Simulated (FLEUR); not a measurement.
# IrPt (R-3m) in FLEUR: a series of runs

The runs below take IrPt through equation of state, band structure, with PBEsol.

Everything below comes from runs of FLEUR MaX-R8.1 (later development tree). Logs are shortened: lines on timing, memory, paths and dates and some standing lists are left out, and cuts for length are marked.

**1. The crystal as given**

It takes space group R-3m (No. 166, trigonal). Conventional cell: a = 2.785 Å, b = 2.785 Å, c = 13.499 Å, α = 90.00°, β = 90.00°, γ = 120.00°. Around Pt (site symmetry -3m) lie 6 Ir at 2.77 Å and 6 Pt at 2.78 Å. Ir (site symmetry -3m) is surrounded by 6 Pt at 2.77 Å and 6 Ir at 2.78 Å.

The cell comes from a database or a generator and needn't be the stable form of this composition.

**2. Equation of state, PBEsol, 14.20 Å³/atom (volume scaled by 0.94)**

The input, inp.xml:

```xml
<?xml version="1.0" encoding="UTF-8" standalone="no"?>
<fleurInput fleurInputVersion="0.39">
   <comment>
      IrPt                                                                                                
   </comment>
   <calculationSetup>
      <cutoffs Kmax="4.28" Gmax="13.3" GmaxXC="13.3" numbands="0"/>
      <scfLoop itmax="60" minDistance="0.00001" maxIterBroyd="15" imix="Anderson" alpha="0.05" precondParam="0.0" spinf="2.0" sdNocoIR="T"/>
      <coreElectrons ctail="T" frcor="F" kcrel="0" coretail_lmax="0"/>
      <xcFunctional name="PBEs" relativisticCorrections="F"/>
      <magnetism jspins="1"/>
      <soc l_soc="F" theta="0.0" phi="0.0" spav="F"/>
      <expertModes spex="0" secvar="F"/>
      <geometryOptimization l_f="F" forcealpha="1.0" forcemix="BFGS" epsdisp="0.0005" epsforce="0.0002"/>
      <ldaU l_linMix="F" mixParam="0.05" spinf="1.0"/>
   </calculationSetup>
   <cell>
      <bzIntegration valenceElectrons="49.0" mode="hist" fermiSmearingEnergy="0.00183747">
         <kPointListSelection listName="default-1"/>
         <!-- k-points included here -->
         <xi:include xmlns:xi="http://www.w3.org/2001/XInclude" href="kpts.xml"> </xi:include>
      </bzIntegration>
      <!-- symmetry operations included here -->
      <xi:include xmlns:xi="http://www.w3.org/2001/XInclude" href="sym.xml"> </xi:include>
      <bulkLattice scale="0.9795861087">
         <bravaisMatrix>
            <row-1>    2.6313017132860770     1.5191827524416914     8.5031948276084162</row-1>
            <row-2>   -2.6313017132860770     1.5191827524416914     8.5031948276084162</row-2>
            <row-3>    0.0000000000000000    -3.0383655050723557     8.5031948276084162</row-3>
         </bravaisMatrix>
      </bulkLattice>
   </cell>
   <atomSpecies>
[... 19 lines left out ...]
         <atomicCutoffs lmax="9" lnonsphr="9"/>
         <electronConfig flipSpins="F">
            <coreConfig>(1s1/2) (2s1/2) (2p1/2) (2p3/2) (3s1/2) (3p1/2) (3p3/2) (4s1/2) (3d3/2) (3d5/2) (4p1/2) (4p3/2) (4d3/2) (4d5/2)</coreConfig>
            <valenceConfig>(4f5/2) (4f7/2) (5s1/2) (5p1/2) (5p3/2) (6s1/2) (5d3/2) (5d5/2)</valenceConfig>
            <stateOccupation state="(5d3/2)" spinUp="1.400000" spinDown="1.400000"/>
            <stateOccupation state="(5d5/2)" spinUp="2.100000" spinDown="2.100000"/>
         </electronConfig>
         <energyParameters s="6" p="6" d="5" f="5"/>
         <lo type="SCLO" l="0" n="5" eDeriv="0"/>
         <lo type="SCLO" l="0" n="5" eDeriv="1"/>
         <lo type="SCLO" l="1" n="5" eDeriv="0"/>
         <lo type="SCLO" l="1" n="5" eDeriv="1"/>
         <lo type="SCLO" l="3" n="4" eDeriv="0"/>
         <lo type="SCLO" l="3" n="4" eDeriv="1"/>
         <lo type="SCLO" l="2" n="5" eDeriv="2"/>
      </species>
   </atomSpecies>
   <atomGroups>
      <atomGroup species="Platinum (Pt)">
         <relPos label="                   1">1.000/2.000 1.000/2.000 1.000/2.000</relPos>
         <force calculate="T" relaxXYZ="TTT"/>
      </atomGroup>
      <atomGroup species="Iridium (Ir)">
         <relPos label="                   2">.0000000000 .0000000000 .0000000000</relPos>
         <force calculate="T" relaxXYZ="TTT"/>
      </atomGroup>
   </atomGroups>
   <output dos="F" band="F" slice="F">
      <checks vchk="F" cdinf="F"/>
      <bandDOS minEnergy="-.5*Htr" maxEnergy="0.5*Htr" sigma="0.015" storeEVData="T"/>
      <vacuumDOS vacdos="F" integ="F" star="F" nstars="0" locx1="0.0" locy1="0.0" locx2="0.0" locy2="0.0" nstm="0" tworkf="0.0"/>
      <unfoldingBand unfoldBand="F" supercellX="1" supercellY="1" supercellZ="1"/>
      <plotting iplot="0" polar="F">
         <plot TwoD="T" vec1="  1.0  0.0  0.0" vec2="  0.0  1.0  0.0" vec3="  0.0  0.0  1.0" zero="  0.0  0.0  0.0" file="plot"/>
      </plotting>
      <chargeDensitySlicing numkpt="0" minEigenval="0.0" maxEigenval="0.0" nnne="0" pallst="F"/>
      <specialOutput eonly="F"/>
      <moessbauerParams electricFieldGradient="T" isomerShift="T" coreHyperfine="T" valenceHyperfine="T"/>
      <magneticCircularDichroism mcd="F" energyLo="-10.0" energyUp="0.0"/>
   </output>
  <!-- We include the file relax.xml here to enable relaxations (see documentation) -->
  <xi:include xmlns:xi="http://www.w3.org/2001/XInclude" href="relax.xml"> <xi:fallback/> </xi:include>
</fleurInput>
```

Potentials or basis: all-electron, FLAPW.

Started as:

```sh
> inpgen -f crystal.txt -profile fastHighL
> # inp.xml edited to the form shown
> fleur_MPI
```

What it wrote:

```text
Welcome to FLEUR        (www.flapw.de)
      MaX-Release 8.1          (www.max-centre.eu)

 ========== k-point set info ==========
 Selected k-point list: default-1
 k-point list type: mesh
 11 x 11 x 11
 Number of k points: 146

 ------------Calculation Setup---------------------------
 Number of MPI-tasks      :            1
 Number of PE/node        :            1
 Number of OMP-threads    :            1
 Most efficient MPI parallelization for:
           1           2          73         146
 Additional eigenvalue parallelization possible
 Number of basis functions:          368
 Approximate size of matrices (H+S) per k-point:         0.002 GB
 --------------------------------------------------------
 Iteration:     1   Distance:      27.57883772 me/bohr^3
 Iteration:     2   Distance:      19.22482694 me/bohr^3
 Iteration:     3   Distance:      13.02399513 me/bohr^3
 Iteration:     4   Distance:       8.43589988 me/bohr^3
 Iteration:     5   Distance:       5.36058191 me/bohr^3
 Iteration:     6   Distance:       4.14337374 me/bohr^3
 Iteration:     7   Distance:       1.63646238 me/bohr^3
 Iteration:     8   Distance:       0.83931068 me/bohr^3
 Iteration:     9   Distance:       0.17641367 me/bohr^3
 Iteration:    10   Distance:       0.12230123 me/bohr^3
 Iteration:    11   Distance:       0.01924236 me/bohr^3
 Iteration:    12   Distance:       0.01810258 me/bohr^3
 Iteration:    13   Distance:       0.00826644 me/bohr^3
 Iteration:    14   Distance:       0.00161831 me/bohr^3
 Iteration:    15   Distance:       0.00109653 me/bohr^3
 Iteration:    16   Distance:       0.00088694 me/bohr^3
 Iteration:    17   Distance:       0.00053449 me/bohr^3
 Iteration:    18   Distance:       0.00022966 me/bohr^3
 Iteration:    19   Distance:       0.00006651 me/bohr^3
 Iteration:    20   Distance:       0.00001575 me/bohr^3
 Iteration:    21   Distance:       0.00001409 me/bohr^3
 Iteration:    22   Distance:       0.00000361 me/bohr^3

 ********************************************************************
 Run finished successfully
 Stop message:
   all done
 ********************************************************************
```

It took 3.5 min on 1 thread of Arm Neoverse V1, shared host; peak memory 0.09 GiB.

Results:

```yaml
Free_energy: -987628.5883 eV
Band_gap_on_the_k_mesh: none (metal or under the smearing width)
Valence_electrons_inside_the_program's_atomic_spheres: Pt 16.26; Ir 28.65 (radii Pt 2.4, Ir 2.29 bohr)
```

**3. Equation of state, PBEsol, 14.51 Å³/atom (volume scaled by 0.96)**

Changes to inp.xml since step 2:

```diff
@@ -24,3 +24,3 @@
       <xi:include xmlns:xi="http://www.w3.org/2001/XInclude" href="sym.xml"> </xi:include>
-      <bulkLattice scale="0.9795861087">
+      <bulkLattice scale="0.9864848297">
          <bravaisMatrix>
```

Potentials or basis: all-electron, FLAPW.

Started as:

```sh
> inpgen -f crystal.txt -profile fastHighL
> # inp.xml edited to the form shown
> fleur_MPI
```

Wall time 3.6 min (1 thread of Arm Neoverse V1, shared host); peak memory 0.09 GiB.

It converged, with:

```
Free energy                                           : -987628.6051 eV
Band gap on the k mesh                                : none (metal or under the smearing width)
Valence electrons inside the program's atomic spheres : Pt 16.22; Ir 28.61 (radii Pt 2.4, Ir 2.29 bohr)
```

**4. Equation of state, PBEsol, 14.81 Å³/atom (volume scaled by 0.98)**

Changes to inp.xml since step 3:

```diff
@@ -24,3 +24,3 @@
       <xi:include xmlns:xi="http://www.w3.org/2001/XInclude" href="sym.xml"> </xi:include>
-      <bulkLattice scale="0.9864848297">
+      <bulkLattice scale="0.9932883884">
          <bravaisMatrix>
```

Started as:

```sh
> inpgen -f crystal.txt -profile fastHighL
> # inp.xml edited to the form shown
> fleur_MPI
```

It took 3.4 min on 1 thread of Arm Neoverse V1, shared host; peak memory 0.09 GiB.

Results (log left out):

```
Free energy                                           : -987628.5952 eV
Band gap on the k mesh                                : none (metal or under the smearing width)
Valence electrons inside the program's atomic spheres : Pt 16.19; Ir 28.58 (radii Pt 2.4, Ir 2.29 bohr)
```

**5. Equation of state, PBEsol, 15.11 Å³/atom**

Changes to inp.xml since step 4:

```diff
@@ -24,3 +24,3 @@
       <xi:include xmlns:xi="http://www.w3.org/2001/XInclude" href="sym.xml"> </xi:include>
-      <bulkLattice scale="0.9932883884">
+      <bulkLattice scale="1.0000000000">
          <bravaisMatrix>
```

Started as:

```sh
> inpgen -f crystal.txt -profile fastHighL
> # inp.xml edited to the form shown
> fleur_MPI
```

Wall time 3.7 min (1 thread of Arm Neoverse V1, shared host); peak memory 0.09 GiB.

Results (log left out):

* Free energy: -987628.5619 eV
* Band gap on the k mesh: none (metal or under the smearing width)
* Valence electrons inside the program's atomic spheres: Pt 16.15; Ir 28.55 (radii Pt 2.4, Ir 2.29 bohr)

**6. Equation of state, PBEsol, 15.41 Å³/atom (volume scaled by 1.02)**

Changes to inp.xml since step 5:

```diff
@@ -24,3 +24,3 @@
       <xi:include xmlns:xi="http://www.w3.org/2001/XInclude" href="sym.xml"> </xi:include>
-      <bulkLattice scale="1.0000000000">
+      <bulkLattice scale="1.0066227096">
          <bravaisMatrix>
```

Potentials or basis: all-electron, FLAPW.

Started as:

```sh
> inpgen -f crystal.txt -profile fastHighL
> # inp.xml edited to the form shown
> fleur_MPI
```

Run time: 3.4 min. Hardware: 1 thread of Arm Neoverse V1, shared host; peak memory 0.09 GiB.

Results (log left out):

```
Free energy                                           : -987628.5079 eV
Band gap on the k mesh                                : none (metal or under the smearing width)
Valence electrons inside the program's atomic spheres : Pt 16.12; Ir 28.52 (radii Pt 2.4, Ir 2.29 bohr)
```

**7. Equation of state, PBEsol, 15.72 Å³/atom (volume scaled by 1.04)**

Changes to inp.xml since step 6:

```diff
@@ -24,3 +24,3 @@
       <xi:include xmlns:xi="http://www.w3.org/2001/XInclude" href="sym.xml"> </xi:include>
-      <bulkLattice scale="1.0066227096">
+      <bulkLattice scale="1.0131594038">
          <bravaisMatrix>
```

Started as:

```sh
> inpgen -f crystal.txt -profile fastHighL
> # inp.xml edited to the form shown
> fleur_MPI
```

It took 3.5 min on 1 thread of Arm Neoverse V1, shared host; peak memory 0.09 GiB.

It converged, with:

```
Free energy                                           : -987628.4359 eV
Band gap on the k mesh                                : none (metal or under the smearing width)
Valence electrons inside the program's atomic spheres : Pt 16.09; Ir 28.50 (radii Pt 2.4, Ir 2.29 bohr)
```

**8. Equation of state, PBEsol, 16.02 Å³/atom (volume scaled by 1.06)**

Changes to inp.xml since step 7:

```diff
@@ -24,3 +24,3 @@
       <xi:include xmlns:xi="http://www.w3.org/2001/XInclude" href="sym.xml"> </xi:include>
-      <bulkLattice scale="1.0131594038">
+      <bulkLattice scale="1.0196128224">
          <bravaisMatrix>
```

Started as:

```sh
> inpgen -f crystal.txt -profile fastHighL
> # inp.xml edited to the form shown
> fleur_MPI
```

Wall time 3.6 min (1 thread of Arm Neoverse V1, shared host); peak memory 0.09 GiB.

The run converged. Its results:

```yaml
Free_energy: -987628.3481 eV
Band_gap_on_the_k_mesh: none (metal or under the smearing width)
Valence_electrons_inside_the_program's_atomic_spheres: Pt 16.06; Ir 28.47 (radii Pt 2.4, Ir 2.29 bohr)
```

**9. Equation of state, PBEsol**

Potentials or basis: all-electron, FLAPW.

No new run: the results of the series are fitted here.

Results:

| Property | Result |
| --- | --- |
| Equilibrium volume | 14.54 Å³/atom |
| Bulk modulus at fixed shape and positions | 336 GPa |
| Pressure derivative of the bulk modulus | 5.3 |

Energy against volume, from the lowest point:
```csv
volume (Å³/atom),energy (meV/atom)
14.204,8.42
14.506,0.00
14.809,4.97
15.111,21.64
15.413,48.63
15.715,84.63
16.017,128.52
```

Caveat: the cell was scaled at fixed shape and fractional positions, which overstates the stiffness of a crystal with free parameters, most of all of layers and chains. Spin-orbit coupling is left out, which matters for the levels of Ir, Pt.

**10. Band structure, PBEsol**

Changes to inp.xml since step 8:

```diff
@@ -6,3 +6,3 @@
    <calculationSetup>
-      <cutoffs Kmax="4.28" Gmax="13.3" GmaxXC="13.3" numbands="0"/>
+      <cutoffs Kmax="4.15" Gmax="12.9" GmaxXC="12.9" numbands="0"/>
       <scfLoop itmax="60" minDistance="0.00001" maxIterBroyd="15" imix="Anderson" alpha="0.05" precondParam="0.0" spinf="2.0" sdNocoIR="T"/>
@@ -13,3 +13,3 @@
       <expertModes spex="0" secvar="F"/>
-      <geometryOptimization l_f="F" forcealpha="1.0" forcemix="BFGS" epsdisp="0.0005" epsforce="0.0002"/>
+      <geometryOptimization l_f="F" forcealpha="1.0" forcemix="BFGS" epsdisp="0.00001" epsforce="0.00001"/>
       <ldaU l_linMix="F" mixParam="0.05" spinf="1.0"/>
@@ -24,3 +24,3 @@
       <xi:include xmlns:xi="http://www.w3.org/2001/XInclude" href="sym.xml"> </xi:include>
-      <bulkLattice scale="1.0196128224">
+      <bulkLattice scale="1.0">
          <bravaisMatrix>
@@ -34,3 +34,3 @@
       <species name="Platinum (Pt)" element="Pt" atomicNumber="78">
-         <mtSphere radius="2.4" gridPoints="819" logIncrement="0.016"/>
+         <mtSphere radius="2.48" gridPoints="819" logIncrement="0.016"/>
          <atomicCutoffs lmax="10" lnonsphr="10"/>
@@ -51,3 +51,3 @@
       <species name="Iridium (Ir)" element="Ir" atomicNumber="77">
-         <mtSphere radius="2.29" gridPoints="781" logIncrement="0.017"/>
+         <mtSphere radius="2.36" gridPoints="781" logIncrement="0.017"/>
          <atomicCutoffs lmax="9" lnonsphr="9"/>
```

The input, crystal.txt:

```
IrPt
&input cartesian=F /
1.3924249017  0.8039168918  4.4996969227
-1.3924249017  0.8039168918  4.4996969227
0.0000000000  -1.6078337837  4.4996969227
1.8897261246
1.0 1.0 1.0

2
78 0.5000000000  0.5000000000  0.5000000000
77 0.0000000000  0.0000000000  0.0000000000

&kpt div1=11 div2=11 div3=11 gamma=T /
```

The input, inp.xml (bands):

```
<?xml version="1.0" encoding="UTF-8" standalone="no"?>
<fleurInput fleurInputVersion="0.39">
   <comment>
      IrPt                                                                                                
   </comment>
   <calculationSetup>
      <cutoffs Kmax="4.15" Gmax="12.9" GmaxXC="12.9" numbands="0"/>
      <scfLoop itmax="60" minDistance="0.00001" maxIterBroyd="15" imix="Anderson" alpha="0.05" precondParam="0.0" spinf="2.0" sdNocoIR="T"/>
      <coreElectrons ctail="T" frcor="F" kcrel="0" coretail_lmax="0"/>
      <xcFunctional name="PBEs" relativisticCorrections="F"/>
      <magnetism jspins="1"/>
      <soc l_soc="F" theta="0.0" phi="0.0" spav="F"/>
      <expertModes spex="0" secvar="F"/>
      <geometryOptimization l_f="F" forcealpha="1.0" forcemix="BFGS" epsdisp="0.00001" epsforce="0.00001"/>
      <ldaU l_linMix="F" mixParam="0.05" spinf="1.0"/>
   </calculationSetup>
   <cell>
      <bzIntegration valenceElectrons="49.0" mode="hist" fermiSmearingEnergy="0.00183747">
         <kPointListSelection listName="path-1"/>
         <!-- k-points included here -->
         <xi:include xmlns:xi="http://www.w3.org/2001/XInclude" href="kpts.xml"> </xi:include>
      </bzIntegration>
      <!-- symmetry operations included here -->
      <xi:include xmlns:xi="http://www.w3.org/2001/XInclude" href="sym.xml"> </xi:include>
      <bulkLattice scale="1.0">
[... 35 lines left out ...]
         <lo type="SCLO" l="0" n="5" eDeriv="0"/>
         <lo type="SCLO" l="0" n="5" eDeriv="1"/>
         <lo type="SCLO" l="1" n="5" eDeriv="0"/>
         <lo type="SCLO" l="1" n="5" eDeriv="1"/>
         <lo type="SCLO" l="3" n="4" eDeriv="0"/>
         <lo type="SCLO" l="3" n="4" eDeriv="1"/>
         <lo type="SCLO" l="2" n="5" eDeriv="2"/>
      </species>
   </atomSpecies>
   <atomGroups>
      <atomGroup species="Platinum (Pt)">
         <relPos label="                   1">1.000/2.000 1.000/2.000 1.000/2.000</relPos>
         <force calculate="T" relaxXYZ="TTT"/>
      </atomGroup>
      <atomGroup species="Iridium (Ir)">
         <relPos label="                   2">.0000000000 .0000000000 .0000000000</relPos>
         <force calculate="T" relaxXYZ="TTT"/>
      </atomGroup>
   </atomGroups>
   <output dos="F" band="T" slice="F">
      <checks vchk="F" cdinf="F"/>
      <bandDOS minEnergy="-.5*Htr" maxEnergy="0.5*Htr" sigma="0.015" storeEVData="T"/>
      <vacuumDOS vacdos="F" integ="F" star="F" nstars="0" locx1="0.0" locy1="0.0" locx2="0.0" locy2="0.0" nstm="0" tworkf="0.0"/>
      <unfoldingBand unfoldBand="F" supercellX="1" supercellY="1" supercellZ="1"/>
      <plotting iplot="0" polar="F">
         <plot TwoD="T" vec1="  1.0  0.0  0.0" vec2="  0.0  1.0  0.0" vec3="  0.0  0.0  1.0" zero="  0.0  0.0  0.0" file="plot"/>
      </plotting>
      <chargeDensitySlicing numkpt="0" minEigenval="0.0" maxEigenval="0.0" nnne="0" pallst="F"/>
      <specialOutput eonly="F"/>
      <moessbauerParams electricFieldGradient="T" isomerShift="T" coreHyperfine="T" valenceHyperfine="T"/>
      <magneticCircularDichroism mcd="F" energyLo="-10.0" energyUp="0.0"/>
   </output>
  <!-- We include the file relax.xml here to enable relaxations (see documentation) -->
  <xi:include xmlns:xi="http://www.w3.org/2001/XInclude" href="relax.xml"> <xi:fallback/> </xi:include>
</fleurInput>
```

Started as:

```sh
> inpgen -f crystal.txt -profile fastHighL
> # inp.xml edited to the form shown
> fleur_MPI
> fleur_MPI   # second run, on inp.xml (bands)
```

Wall time 3.2 min (1 thread of Arm Neoverse V1, shared host); peak memory 0.09 GiB.

The run converged. Its results:

- Free energy: -987628.5645 eV
- Band gap along the path: none (metal or under the smearing width)
- Valence electrons inside the program's atomic spheres: Pt 16.47; Ir 28.83 (radii Pt 2.48, Ir 2.36 bohr)

Levels at the corners of the path, in eV from the Fermi level:
```csv
point,band 21,band 22,band 23,band 24,band 25,band 26,band 27,band 28,band 29,band 30
Γ,-3.65,-3.64,-1.44,-1.44,-0.57,0.49,0.49,6.30,13.58,14.11
L,-3.28,-2.56,-1.64,-0.11,1.04,2.83,3.60,7.18,7.74,14.00
B1,-3.38,-1.90,-1.74,-0.19,0.32,5.09,5.25,6.20,6.66,11.84
B,-3.38,-1.90,-1.74,-0.19,0.32,5.09,5.25,6.20,6.66,11.84
Z,-3.65,-2.98,-2.98,-1.83,-1.83,-0.77,-0.77,13.10,13.52,15.82
Γ,-3.65,-3.64,-1.44,-1.44,-0.57,0.49,0.49,6.30,13.58,14.11
X,-3.36,-2.01,-1.52,-0.36,0.23,4.64,5.67,5.71,8.43,9.97
Q,-3.36,-2.01,-1.52,-0.36,0.23,4.64,5.67,5.71,8.43,9.97
F,-0.69,-0.15,0.25,0.57,0.97,1.15,1.62,6.10,9.19,11.04
P1,-1.91,-0.49,-0.19,0.13,1.01,1.61,2.00,5.97,9.98,11.82
Z,-3.65,-2.98,-2.98,-1.83,-1.83,-0.77,-0.77,13.10,13.52,15.82
L,-3.28,-2.56,-1.64,-0.11,1.04,2.83,3.60,7.18,7.74,14.00
P,-1.91,-0.49,-0.19,0.13,1.01,1.61,2.00,5.97,9.98,11.82
```

Core levels (eV from the Fermi level):
```
atom                                                                                                                                                                                                                                     levels
1 Pt  1s1/2 -78285.0, 2s1/2 -13740.2, 2p1/2 -13168.5, 2p3/2 -11440.2, 3s1/2 -3225.0, 3p1/2 -2968.7, 3p3/2 -2588.8, 4s1/2 -690.7, 3d3/2 -2162.2, 3d5/2 -2080.3, 4p1/2 -582.0, 4p3/2 -491.4, 4d3/2 -313.5, 4d5/2 -296.7, 4f5/2 -69.3, 4f7/2 -65.9
2 Ir                            1s1/2 -75989.8, 2s1/2 -13279.6, 2p1/2 -12720.3, 2p3/2 -11093.3, 3s1/2 -3101.8, 3p1/2 -2851.4, 3p3/2 -2495.2, 4s1/2 -657.3, 3d3/2 -2077.4, 3d5/2 -2000.4, 4p1/2 -551.8, 4p3/2 -467.4, 4d3/2 -294.4, 4d5/2 -278.8
```

Caveat: spin-orbit coupling is left out, which moves the levels of the heavy elements.
